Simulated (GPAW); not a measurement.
Runs of GPAW 26.7.0 on MgO2. Symmetry: Pa-3, No. 205, cubic system. The conventional cell has a = 4.829 Å, b = 4.829 Å, c = 4.829 Å, α = 90.00°, β = 90.00°, γ = 90.00°. Mg (site symmetry -3) has 6 O at 2.07 Å as nearest neighbours. Around O (site symmetry 3) lie 1 O at 1.50 Å. The cell is a database's computed one.

```csv
task,level,potentials or basis,band path,band points,eigensolver,gap on the mesh (eV),pressure (GPa),V0 of scaled cells (Å³/atom),B0 (GPa),largest force (eV/Å)
band structure,RPBE,"the program's PAW data sets (release 1.2.1) made for this functional, pw","GXMGRX,MR",100,-,4.08,10.7,-,-,0.02
equation of state,PBE,"PAW data sets generated in the run's folder for this functional, pw",-,-,-,-,-,(c),139,-
equation of state,BP86,"PAW data sets generated in the run's folder for this functional, pw",-,-,-,-,-,9.78,(b),-
band structure,TPSS,"GPAW PAW data sets (gpaw-data 1.2.1), pw","GXMGRX,MR",80,davidson,(a),4.5,-,-,0.20
```

Alike in all rows: no spin polarisation; cell as given; k mesh 4 × 4 × 4; cutoff (eV) 800; smearing fermi-dirac 0.05 eV.

Problem. Estimate the missing entries.

Solution. (a) 4.24; (b) 133; (c) 9.75.

Caveats: the cell was scaled at fixed shape and fractional positions, which overstates the stiffness of a crystal with free parameters, most of all of layers and chains (some runs); the PAW data sets were made with another functional, which shifts forces and pressure a little (some runs).

Wall times with 12 atoms in the input: BP86 equation of state, 4.2 min; PBE equation of state, 4.4 min; RPBE band structure, 4.4 min; TPSS band structure, 7.6 min. They ran on one thread of AMD EPYC 9R45 (Zen 5). This isn't a like-for-like benchmark. The hosts were shared with other jobs, which can slow a run.
